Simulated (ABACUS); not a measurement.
# Cu3N in ABACUS: the effect of functional

The system is Cu3N.

```xyz
4
Lattice="3.7814 0.0000 0.0000 0.0000 3.7814 0.0000 0.0000 0.0000 3.7814" Properties=species:S:1:pos:R:3 pbc="T T T"
Cu    0.0000    0.0000    1.8907
Cu    0.0000    1.8907    0.0000
Cu    1.8907    0.0000    0.0000
N     0.0000    0.0000    0.0000
```

The cell isn't the ideal one: volume scaled by 0.98.

Alike in all runs:

| Item | Value |
| --- | --- |
| Program | ABACUS 3.10.1 |
| Task | equation of state |
| Potentials or basis | SG15 ONCV 1.2 PBE |
| Cutoff | 1252 eV |
| Density cutoff | 5007 eV |
| Basis | plane waves |
| k mesh | 5 × 5 × 5 |
| Occupations | fermi-dirac, width 0.05 eV |
| Spin | no spin polarisation |

Task: One run gave: gap on the mesh 1.43 eV; pressure -7.0 GPa. Which functional did it use?
A. RPBE
B. PBEsol
C. LDA
D. PBE
E. revPBE

Result: C.

```csv
functional,gap on the mesh (eV),pressure (GPa)
LDA,1.43,-7.0
PBE,1.39,4.8
PBEsol,1.38,-1.6
revPBE,1.38,8.1
RPBE,1.38,9.2
```

Caveats: an odd mesh through Γ misses points on the zone boundary, where band edges often lie; the potentials were made for another functional, which shifts forces and pressure (some runs).

Wall times with 4 atoms in the input: LDA equation of state, 42 s; PBE equation of state, 46 s; revPBE equation of state, 51 s; PBEsol equation of state, 55 s; RPBE equation of state, 67 s. They ran on 4 MPI ranks of AMD EPYC 7571. The times give a sense of scale, and aren't a controlled comparison. The hosts were shared with other jobs.
